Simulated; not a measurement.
Starting structure, 1 CO2 a cell, donor, over a hollow N-Ga-N site (GaN, P6_3mc (No. 186), (1 0 0) face):

```
CELL_PARAMETERS angstrom
6.39313 0.00000 0.00000
0.00000 5.20857 0.00000
0.00000 0.00000 26.93438
ATOMIC_POSITIONS crystal
Ga 0.50000 0.00081 0.29702
Ga 0.00000 0.00081 0.29702
N 0.50000 0.62419 0.29702
N 0.00000 0.62419 0.29702
Ga 0.75000 0.50081 0.33128
Ga 0.25000 0.50081 0.33128
N 0.75000 0.12419 0.33128
N 0.25000 0.12419 0.33128
Ga 0.75000 0.00081 0.39980
Ga 0.25000 0.00081 0.39980
N 0.75000 0.62419 0.39980
N 0.25000 0.62419 0.39980
Ga 0.00000 0.49856 0.43206
Ga 0.50000 0.49856 0.43206
N 0.00000 0.12304 0.43311
N 0.50000 0.12304 0.43311
Ga 0.00000 0.00432 0.50569
Ga 0.50000 0.00432 0.50569
N 0.00000 0.62888 0.50330
N 0.50000 0.62888 0.50330
Ga 0.25000 0.46964 0.52657
Ga 0.75000 0.46964 0.52657
N 0.25000 0.12276 0.53603
N 0.75000 0.12276 0.53603
O 0.33333 0.74043 0.59543
C 0.33333 0.74043 0.64138
O 0.33333 0.74043 0.68732
```

The calculation used DFT PBE+D3(BJ), scalar-relativistic, plane waves, PAW. Settings: cutoff 420 eV, Γ-centred mesh 3×3×1 on the computed 27-atom cell, Gaussian smearing of 0.05 eV; no spin polarisation. A dipole correction removes the field between periodic images along c.

Atoms 1, 2, 3, 4, 5, 6, 7, 8, 9, 10, 11, 12 (counted from 1) are held. The cell is fixed. Force threshold 0.04 eV/Å.

(1) Where does it end?

The end is the local minimum or symmetric point that this start leads to. The slab is only 6.5 Å thick, so the energy isn't converged with thickness.

Answers

(1) The energy falls by 1.872 eV in 32 steps, to:

```
CELL_PARAMETERS angstrom
6.39313 0.00000 0.00000
0.00000 5.20857 0.00000
0.00000 0.00000 26.93438
ATOMIC_POSITIONS crystal
Ga 0.50000 0.00081 0.29702
Ga 0.00000 0.00081 0.29702
N 0.50000 0.62419 0.29702
N 0.00000 0.62419 0.29702
Ga 0.75000 0.50081 0.33128
Ga 0.25000 0.50081 0.33128
N 0.75000 0.12419 0.33128
N 0.25000 0.12419 0.33128
Ga 0.75000 0.00081 0.39980
Ga 0.25000 0.00081 0.39980
N 0.75000 0.62419 0.39980
N 0.25000 0.62419 0.39980
Ga 0.00200 0.50274 0.43349
Ga 0.49802 0.50276 0.43349
N 0.00137 0.12575 0.43292
N 0.49864 0.12578 0.43291
Ga 0.99271 0.00402 0.50270
Ga 0.50738 0.00404 0.50267
N 0.00290 0.62892 0.50348
N 0.49721 0.62894 0.50346
Ga 0.25010 0.52153 0.54189
Ga 0.75003 0.47820 0.52717
N 0.25003 0.13377 0.53548
N 0.75001 0.12843 0.53469
O 0.25033 0.78638 0.59278
C 0.25048 0.03708 0.58621
O 0.25078 0.19944 0.61927
```

Cost: 1 run of about 34 core-minutes, on AMD EPYC 9R14 (Zen 4) (shared hosts).